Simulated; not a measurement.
Crystal: CdO.

```xyz
4
Lattice="3.6439 0.0000 0.0000 -1.8219 3.1557 0.0000 0.0000 0.0000 5.7285" Properties=species:S:1:pos:R:3 pbc="T T T"
Cd    0.0000    2.1038    5.7208
Cd    1.8219    1.0519    2.8566
O     0.0000    2.1038    2.2126
O     1.8219    1.0519    5.0768
```

Measurements of this composition are mostly on another form, of space group No. 225.

| Property | Result |
| --- | --- |
| Program | unnamed code |
| Task | relaxation of cell and atoms |
| Functional | PBE |
| Potentials or basis | all-electron LAPW, scalar-relativistic |
| Basis error allowed | 0.002 eV/atom |
| k mesh | 6 × 6 × 4 |
| Occupations | fermi-dirac, width 0.05 eV |
| Spin | no spin polarisation |

At the start: volume 16.47 Å³/atom.

**Question.** Where does the relaxation end?

**Answer.** Over 5 steps the energy falls by 3.5 meV/atom and the volume is 16.92 Å³/atom (+2.7 %); space group P6_3mc (No. 186, to 0.05 Å).

Step by step:
```tsv
step	energy change (eV)	largest force (eV/Å)	volume (Å³)
1	0.0000	0.0071	65.87
2	-0.0140	0.0084	67.56
3	-0.0141	0.0068	67.65
4	-0.0141	0.0001	67.66
5	-0.0141	0.0001	67.66
```

Final structure:
```xyz
4
Lattice="3.6710 0.0000 0.0000 -1.8355 3.1792 0.0000 0.0000 0.0000 5.7974" Properties=species:S:1:pos:R:3 pbc="T T T"
Cd    0.0000    2.1195    5.7939
Cd    1.8355    1.0597    2.8952
O     0.0000    2.1195    2.2349
O     1.8355    1.0597    5.1336
```

Caveat: the k mesh is thin for a metal, which can move the energy by tens of meV per atom.

The PBE cell relaxation behind this (4 atoms in its input) needed 62 s of wall time on 2 threads of Arm Neoverse V1, with a peak memory of 0.41 GiB. The command was `dft run input.yaml --threads 2 --pin off --max-ram 6144MiB --backend cpu --events-out ev --progress --plain --runs-dir out`. The host was shared, and the program was a development build.
